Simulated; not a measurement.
Sensitivity of the gradients in NaInGe2O6 to the input

Cell: a refined structure from the COD, atoms as given.

```cif
data_NaInGe2O6
_symmetry_space_group_name_H-M 'C2/c'
_symmetry_Int_Tables_number 15
_cell_length_a 10.2215
_cell_length_b 9.1814
_cell_length_c 5.5931
_cell_angle_alpha 90.000
_cell_angle_beta 107.133
_cell_angle_gamma 90.000
loop_
_atom_site_label
_atom_site_type_symbol
_atom_site_symmetry_multiplicity
_atom_site_Wyckoff_symbol
_atom_site_fract_x
_atom_site_fract_y
_atom_site_fract_z
Na Na 4 e 0.5000 0.8041 0.7500
In In 4 e 0.5000 0.3995 0.7500
Ge Ge 8 f 0.2911 0.0908 0.7443
O9 O 8 f 0.3567 0.2612 0.8295
O13 O 8 f 0.1122 0.0816 0.6420
O17 O 8 f 0.3591 0.0184 0.5138
```

One atom of each set is listed; the run and its k-mesh use a cell of 20 atoms with edges of 6.87, 6.87, 5.59 Å.

Reference run. Computed with an electronic-structure code: DFT, PBE, plane waves and PAW, scalar-relativistic, 420 eV cutoff, Γ-centred 4×4×4 k-points, Fermi–Dirac smearing 0.02 eV.

Question: The input is changed as follows: `hamiltonian.hubbard`: not typed → {sites: [{species: Ge, l: p, u_eff: 20.0}]}; `scf.max_iter`: not typed → 75. What happens to V_zz (10²¹ V/m²) and η?

Answer: 

| site | V_zz reference | η reference | V_zz changed | η changed |
| --- | --- | --- | --- | --- |
| Na | 1.09 | 0.37 | 1.27 | 0.12 |
| In | -2.44 | 0.39 | -2.40 | 0.43 |
| Ge | -7.32 | 0.13 | -7.30 | 0.38 |
| O9 | 11.02 | 0.27 | 10.87 | 0.28 |
| O13 | 8.81 | 0.74 | 7.59 | 0.91 |
| O17 | 11.79 | 0.43 | 10.09 | 0.49 |

The largest change of V_zz is on O17, from 11.79 to 10.09. In per cent, |V_zz| changes by +16 on Na, -2 on In, 0 on Ge, -14 to -1 on O (all sites that start above 0.5). Where |V_zz| stays above 0.1, η moves most on Ge, from 0.13 to 0.38. At these positions the changed run has forces up to 1.4 eV/Å, so its atoms aren't at their own equilibrium. Its pressure is 14 GPa, against 8 GPa in the reference run. SCF iterations: 7 and 11. The changed input holds an enormous U, so its numbers aren't properties of the crystal.

On the reference run: The calculated pressure of 8 GPa (PBE) comes partly from the unrelaxed atoms: it is 4.1 GPa once they are relaxed in the same cell. The largest force is 0.6 eV/Å, so the atoms aren't at the calculated equilibrium and relaxing them would move these values. Without spin–orbit coupling (the program notes it for In) the gradients can shift by some per cent, and by up to a factor of two, as the program warns.

Time and hardware: 3 timed runs behind this (inputs of 20 atoms) took 60 s to 6.1 min of wall time each, on one thread of Arm Neoverse V2. Launch command: `dft run input.yaml --threads 1 --pin off --max-ram 3072MiB --backend cpu --events-out ev --progress --plain --runs-dir out`. The hosts were shared with other jobs. The program was a development build.
